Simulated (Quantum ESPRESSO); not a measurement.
# TiNi (Pm-3m) in Quantum ESPRESSO: reference runs

Aim: a first look at TiNi with PBEsol, on the cell as given and on a disturbed one.

All numbers are computed with Quantum ESPRESSO 7.5; they aren't measurements. Logs are shortened: lines on timing, memory, paths and dates and some standing lists are left out, and cuts for length are marked.

## (1) Starting point

The structure is cubic, space group Pm-3m (No. 221). Conventional cell: a = 2.988 Å, b = 2.988 Å, c = 2.988 Å, α = 90.00°, β = 90.00°, γ = 90.00°. Ni (site symmetry m-3m) has 8 Ti at 2.59 Å as nearest neighbours. Around Ti (site symmetry m-3m) lie 8 Ni at 2.59 Å.

The cell comes from a database or a generator and needn't be the stable form of this composition.

## (2) Single point, PBEsol, collinear spin, ferromagnetic start

Input file pw.in:

```
&CONTROL
  calculation = 'scf'
  prefix = 'pwscf'
  outdir = './tmp'
  pseudo_dir = './pseudo'
  tprnfor = .true.
  tstress = .true.
  disk_io = 'low'
/
&SYSTEM
  ibrav = 0
  nat = 2
  ntyp = 2
  ecutwfc = 45
  ecutrho = 360
  nbnd = 25
  occupations = 'smearing'
  smearing = 'fd'
  degauss = 0.00367493
  nspin = 2
  starting_magnetization(1) = 0.0556
  starting_magnetization(2) = 0.0833
/
&ELECTRONS
  conv_thr = 4d-10
  electron_maxstep = 120
  mixing_beta = 0.3
/
ATOMIC_SPECIES
Ni    58.6934 ni_pbesol_v1.4.uspp.F.UPF
Ti    47.8670 ti_pbesol_v1.4.uspp.F.UPF
CELL_PARAMETERS angstrom
   2.9880661300    0.0000000000    0.0000000000
   0.0000000000    2.9880661300    0.0000000000
   0.0000000000    0.0000000000    2.9880661300
ATOMIC_POSITIONS crystal
Ni     0.0000000000    0.0000000000    0.0000000000
Ti     0.5000000000    0.5000000000    0.5000000000
K_POINTS automatic
9 9 9 0 0 0
```

Input file pp_density.in:

```
&INPUTPP
  prefix = 'pwscf'
  outdir = './tmp'
  filplot = 'density.dat'
  plot_num = 0
/
&PLOT
  nfile = 1
  filepp(1) = 'density.dat'
  iflag = 3
  output_format = 6
  fileout = 'density.cube'
/
```

Input file pp_potential.in:

```
&INPUTPP
  prefix = 'pwscf'
  outdir = './tmp'
  filplot = 'potential.dat'
  plot_num = 11
/
&PLOT
  nfile = 1
  filepp(1) = 'potential.dat'
  iflag = 3
  output_format = 6
  fileout = 'potential.cube'
/
```

Input file pp_spin.in:

```
&INPUTPP
  prefix = 'pwscf'
  outdir = './tmp'
  filplot = 'spin.dat'
  plot_num = 6
/
&PLOT
  nfile = 1
  filepp(1) = 'spin.dat'
  iflag = 3
  output_format = 6
  fileout = 'spin.cube'
/
```

Potentials or basis: GBRV 1.5 PBEsol.

On the command line:

```console
$ OMP_NUM_THREADS=1 mpirun -n 2 pw.x -nk 2 -in pw.in > pw.out
$ OMP_NUM_THREADS=1 mpirun -n 1 pp.x -in pp_density.in > pp_density.out
$ OMP_NUM_THREADS=1 mpirun -n 1 pp.x -in pp_potential.in > pp_potential.out
$ OMP_NUM_THREADS=1 mpirun -n 1 pp.x -in pp_spin.in > pp_spin.out
```

pw.out:

```text
This program is part of the open-source Quantum ESPRESSO suite
     for quantum simulation of materials; please cite
[... 6 lines left out ...]
     using ibrav=0 with symmetry is DISCOURAGED, use correct ibrav instead

     K-points division:     npool     =       2
     Subspace diagonalization in iterative solution of the eigenvalue problem:
     a serial algorithm will be used

     G-vector sticks info
     --------------------
     sticks:   dense  smooth     PW     G-vecs:    dense   smooth      PW
     Sum         917     457    145                20719     7249    1357

     Using Slab Decomposition

     bravais-lattice index     =            0
     lattice parameter (alat)  =       5.6466  a.u.
     unit-cell volume          =     180.0393 (a.u.)^3
     number of atoms/cell      =            2
     number of atomic types    =            2
     number of electrons       =        30.00
     number of Kohn-Sham states=           25
     kinetic-energy cutoff     =      45.0000  Ry
     charge density cutoff     =     360.0000  Ry
     scf convergence threshold =      4.0E-10
     mixing beta               =       0.3000
     number of iterations used =            8  plain     mixing
     Exchange-correlation= SLA  PW   PSX  PSC
                           (   1   4  10   8   0   0   0)

     celldm(1)=   5.646627  celldm(2)=   0.000000  celldm(3)=   0.000000
     celldm(4)=   0.000000  celldm(5)=   0.000000  celldm(6)=   0.000000

     crystal axes: (cart. coord. in units of alat)
               a(1) = (   1.000000   0.000000   0.000000 )
               a(2) = (   0.000000   1.000000   0.000000 )
               a(3) = (   0.000000   0.000000   1.000000 )

     reciprocal axes: (cart. coord. in units 2 pi/alat)
               b(1) = (  1.000000  0.000000  0.000000 )
               b(2) = (  0.000000  1.000000  0.000000 )
               b(3) = (  0.000000  0.000000  1.000000 )

     PseudoPot. # 1 for Ni read from file:
     ni_pbesol_v1.4.uspp.F.UPF
     Pseudo is Ultrasoft + core correction, Zval = 18.0
     Generated by new atomic code, or converted to UPF format
     Using radial grid of  865 points,  6 beta functions with:
                l(1) =   0
                l(2) =   0
                l(3) =   1
                l(4) =   1
                l(5) =   2
                l(6) =   2
     Q(r) pseudized with 10 coefficients,  rinner =    0.980   0.980   0.980
                                                       0.980   0.980

     PseudoPot. # 2 for Ti read from file:
     ti_pbesol_v1.4.uspp.F.UPF
     Pseudo is Ultrasoft + core correction, Zval = 12.0
     Generated by new atomic code, or converted to UPF format
     Using radial grid of  851 points,  6 beta functions with:
                l(1) =   0
                l(2) =   0
                l(3) =   1
                l(4) =   1
                l(5) =   2
                l(6) =   2
     Q(r) pseudized with  6 coefficients,  rinner =    1.000   1.000   1.000
                                                       1.000   1.000

     atomic species   valence    mass     pseudopotential
     Ni               18.00    58.69340     Ni( 1.00)
     Ti               12.00    47.86700     Ti( 1.00)

     Starting magnetic structure
     atomic species   magnetization
     Ni              0.056
     Ti              0.083

     48 Sym. Ops., with inversion, found

   Cartesian axes

     site n.     atom                  positions (alat units)
         1        Ni     tau(   1) = (   0.0000000   0.0000000   0.0000000  )
         2        Ti     tau(   2) = (   0.5000000   0.5000000   0.5000000  )

     number of k points=    35  Fermi-Dirac smearing, width (Ry)=  0.0037
                       cart. coord. in units 2pi/alat
        k(    1) = (   0.0000000   0.0000000   0.0000000), wk =   0.0013717
        k(    2) = (   0.0000000   0.0000000   0.1111111), wk =   0.0082305
        k(    3) = (   0.0000000   0.0000000   0.2222222), wk =   0.0082305
        k(    4) = (   0.0000000   0.0000000   0.3333333), wk =   0.0082305
        k(    5) = (   0.0000000   0.0000000   0.4444444), wk =   0.0082305
        k(    6) = (   0.0000000   0.1111111   0.1111111), wk =   0.0164609
[... 27 lines left out ...]
        k(   34) = (   0.3333333   0.4444444   0.4444444), wk =   0.0329218
        k(   35) = (   0.4444444   0.4444444   0.4444444), wk =   0.0109739

     Dense  grid:    20719 G-vectors     FFT dimensions: (  36,  36,  36)

     Smooth grid:     7249 G-vectors     FFT dimensions: (  25,  25,  25)

     Check: negative core charge=   -0.000015
     Generating pointlists ...
     new r_m :   0.3572 (alat units)  2.0172 (a.u.) for type    1
     new r_m :   0.3572 (alat units)  2.0172 (a.u.) for type    2

     Initial potential from superposition of free atoms

     starting charge      27.0000, renormalised to      30.0000

     negative rho (up, down):  4.800E-04 4.062E-04
     Starting wfcs are   23 randomized atomic wfcs +    2 random wfcs

     Self-consistent Calculation

     iteration #  1     ecut=    45.00 Ry     beta= 0.30
     Davidson diagonalization with overlap
     ethr =  1.00E-02,  avg # of iterations =  5.1

     negative rho (up, down):  2.047E-04 1.902E-04

     total energy              =    -442.88412508 Ry
     estimated scf accuracy    <      65.44967931 Ry

     total magnetization       =     0.38 Bohr mag/cell
     absolute magnetization    =     0.39 Bohr mag/cell

     iteration #  2     ecut=    45.00 Ry     beta= 0.30
     Davidson diagonalization with overlap
     ethr =  1.00E-02,  avg # of iterations =  3.1

     negative rho (up, down):  2.691E-04 2.564E-04

     total energy              =    -463.06424807 Ry
     estimated scf accuracy    <      22.20870371 Ry

     total magnetization       =     0.16 Bohr mag/cell
     absolute magnetization    =     0.16 Bohr mag/cell

     iteration #  3     ecut=    45.00 Ry     beta= 0.30
     Davidson diagonalization with overlap
     ethr =  1.00E-02,  avg # of iterations =  2.0

     negative rho (up, down):  3.240E-04 3.140E-04
[... 280 lines left out ...]
     total magnetization       =     0.00 Bohr mag/cell
     absolute magnetization    =     0.00 Bohr mag/cell

     iteration # 27     ecut=    45.00 Ry     beta= 0.30
     Davidson diagonalization with overlap
     ethr =  3.26E-11,  avg # of iterations =  2.0

     negative rho (up, down):  3.232E-04 3.231E-04

     total energy              =    -462.28574516 Ry
     estimated scf accuracy    <          1.6E-09 Ry

     total magnetization       =     0.00 Bohr mag/cell
     absolute magnetization    =     0.00 Bohr mag/cell

     iteration # 28     ecut=    45.00 Ry     beta= 0.30
     Davidson diagonalization with overlap
     ethr =  5.28E-12,  avg # of iterations =  2.0

     negative rho (up, down):  3.231E-04 3.231E-04

     Magnetic moment per site  (integrated on atomic sphere of radius R)
     atom   1 (R=0.357)  charge= 16.9757  magn= -0.0000
     atom   2 (R=0.357)  charge=  9.9921  magn= -0.0001

     End of self-consistent calculation

 ------ SPIN UP ------------

          k = 0.0000 0.0000 0.0000 (   925 PWs)   bands (ev):

   -87.0576 -47.5929 -47.5929 -47.5929 -40.6619 -16.8696 -16.8696 -16.8696
     8.3432  12.3045  12.3045  14.2256  14.2256  14.2256  16.6867  16.6867
    18.8653  18.8653  18.8653  24.8535  24.8535  24.8535  31.3699  31.3699
    34.7724

          k = 0.0000 0.0000 0.1111 (   916 PWs)   bands (ev):

   -87.0575 -47.5947 -47.5927 -47.5927 -40.6579 -16.9058 -16.8669 -16.8669
     8.5854  12.4022  12.4025  14.2090  14.2090  14.2590  16.5843  16.7231
    18.5512  18.5512  18.8249  23.7683  25.4078  25.4078  31.2330  31.9840
    35.6030

          k = 0.0000 0.0000 0.2222 (   912 PWs)   bands (ev):

   -87.0573 -47.5993 -47.5924 -47.5924 -40.6478 -16.9968 -16.8601 -16.8601
     9.2817  12.6314  12.6771  14.1710  14.1710  14.3464  16.2955  16.7273
    17.8916  17.8916  18.7196  21.8665  26.7934  26.7934  30.8606  32.4124
    35.5886

          k = 0.0000 0.0000 0.3333 (   912 PWs)   bands (ev):

   -87.0570 -47.6045 -47.5920 -47.5920 -40.6363 -17.0988 -16.8524 -16.8524
    10.3354  12.7974  13.0633  14.1363  14.1363  14.4512  15.8894  16.3694
    17.2774  17.2774  18.5942  20.5261  28.6316  28.6316  30.4114  32.4586
    35.1518

          k = 0.0000 0.0000 0.4444 (   904 PWs)   bands (ev):
[... 195 lines left out ...]
          k = 0.3333 0.3333 0.4444 (   931 PWs)   bands (ev):

   -87.0557 -47.6048 -47.6014 -47.6013 -40.5859 -17.1037 -17.0366 -17.0351
    13.0383  13.0967  13.4222  13.6243  13.6495  14.3521  15.3964  15.7787
    18.2306  18.7703  20.6249  22.0818  24.1772  25.2928  26.9946  27.8053
    29.6134

          k = 0.3333 0.4444 0.4444 (   924 PWs)   bands (ev):

   -87.0555 -47.6044 -47.6044 -47.6010 -40.5795 -17.0964 -17.0959 -17.0293
    13.1097  13.1730  13.3692  13.4377  14.3082  14.3214  15.1931  15.4352
    18.5339  19.1930  21.5759  22.4829  23.2802  24.8597  26.3990  28.0345
    28.2172

          k = 0.4444 0.4444 0.4444 (   925 PWs)   bands (ev):

   -87.0553 -47.6041 -47.6041 -47.6041 -40.5729 -17.0898 -17.0894 -17.0894
    13.2829  13.3809  13.3809  13.9782  14.0148  14.0148  15.1072  15.1072
    19.2258  19.2258  22.5052  23.0019  24.0313  24.0313  26.3259  26.3259
    26.9480

 ------ SPIN DOWN ----------

          k = 0.0000 0.0000 0.0000 (   925 PWs)   bands (ev):

   -87.0577 -47.5929 -47.5929 -47.5929 -40.6620 -16.8697 -16.8697 -16.8697
     8.3432  12.3045  12.3045  14.2256  14.2256  14.2256  16.6865  16.6865
    18.8652  18.8652  18.8652  24.8535  24.8535  24.8535  31.3699  31.3699
    34.7723

          k = 0.0000 0.0000 0.1111 (   916 PWs)   bands (ev):

   -87.0576 -47.5947 -47.5928 -47.5928 -40.6580 -16.9059 -16.8670 -16.8670
     8.5854  12.4021  12.4024  14.2089  14.2089  14.2590  16.5842  16.7230
    18.5511  18.5511  18.8248  23.7683  25.4078  25.4078  31.2330  31.9839
    35.6029

          k = 0.0000 0.0000 0.2222 (   912 PWs)   bands (ev):

   -87.0573 -47.5993 -47.5924 -47.5924 -40.6479 -16.9969 -16.8602 -16.8602
     9.2817  12.6313  12.6770  14.1710  14.1710  14.3463  16.2953  16.7272
    17.8916  17.8916  18.7195  21.8665  26.7934  26.7934  30.8606  32.4123
    35.5885

          k = 0.0000 0.0000 0.3333 (   912 PWs)   bands (ev):

   -87.0571 -47.6046 -47.5920 -47.5920 -40.6364 -17.0989 -16.8525 -16.8525
    10.3353  12.7974  13.0632  14.1363  14.1363  14.4512  15.8893  16.3693
    17.2774  17.2774  18.5941  20.5260  28.6316  28.6316  30.4114  32.4585
    35.1517

          k = 0.0000 0.0000 0.4444 (   904 PWs)   bands (ev):
[... 195 lines left out ...]
          k = 0.3333 0.3333 0.4444 (   931 PWs)   bands (ev):

   -87.0557 -47.6048 -47.6014 -47.6013 -40.5860 -17.1038 -17.0367 -17.0352
    13.0383  13.0967  13.4222  13.6242  13.6495  14.3521  15.3964  15.7786
    18.2305  18.7701  20.6248  22.0817  24.1772  25.2928  26.9945  27.8053
    29.6133

          k = 0.3333 0.4444 0.4444 (   924 PWs)   bands (ev):

   -87.0556 -47.6045 -47.6044 -47.6011 -40.5796 -17.0966 -17.0960 -17.0294
    13.1096  13.1730  13.3691  13.4377  14.3082  14.3213  15.1930  15.4352
    18.5338  19.1928  21.5758  22.4828  23.2802  24.8596  26.3990  28.0344
    28.2172

          k = 0.4444 0.4444 0.4444 (   925 PWs)   bands (ev):

   -87.0554 -47.6041 -47.6041 -47.6041 -40.5730 -17.0899 -17.0895 -17.0895
    13.2828  13.3809  13.3809  13.9782  14.0148  14.0148  15.1072  15.1072
    19.2256  19.2256  22.5052  23.0018  24.0312  24.0312  26.3258  26.3258
    26.9479

     the Fermi energy is    16.2440 ev

!    total energy              =    -462.28574517 Ry
     estimated scf accuracy    <          3.8E-10 Ry
     smearing contrib. (-TS)   =      -0.00216483 Ry
     internal energy E=F+TS    =    -462.28358034 Ry

     The total energy is F=E-TS. E is the sum of the following terms:
     one-electron contribution =    -255.98504005 Ry
     hartree contribution      =     143.27527911 Ry
     xc contribution           =     -53.06199566 Ry
     ewald contribution        =    -296.51182374 Ry

     total magnetization       =    -0.00 Bohr mag/cell
     absolute magnetization    =     0.00 Bohr mag/cell

     convergence has been achieved in  28 iterations

     negative rho (up, down):  3.231E-04 3.231E-04

     Forces acting on atoms (cartesian axes, Ry/au):

     atom    1 type  1   force =     0.00000000    0.00000000    0.00000000
     atom    2 type  2   force =     0.00000000    0.00000000    0.00000000

     Total force =     0.000000     Total SCF correction =     0.000000

     Computing stress (Cartesian axis) and pressure

     negative rho (up, down):  3.231E-04 3.231E-04
          total   stress  (Ry/bohr**3)                   (kbar)     P=      -31.87
  -0.00021663   0.00000000   0.00000000          -31.87        0.00        0.00
   0.00000000  -0.00021663   0.00000000            0.00      -31.87        0.00
   0.00000000   0.00000000  -0.00021663            0.00        0.00      -31.87

=------------------------------------------------------------------------------=
   JOB DONE.
=------------------------------------------------------------------------------=
```

Run time: 28 s. Hardware: 2 MPI ranks of Arm Neoverse V2, shared host; peak memory 0.2 GiB.

What came out:

```yaml
Free_energy: -6289.7180 eV
Pressure: -3.2 GPa
Band_gap_on_the_k_mesh: none (metal or under the smearing width)
Net_moment: 0.00 μB per cell
Absolute_moment: 0.00 μB per cell
Valence_electrons_inside_the_program's_atomic_spheres: Ni 16.98; Ti 9.99
```

[end of part 1 of 2]
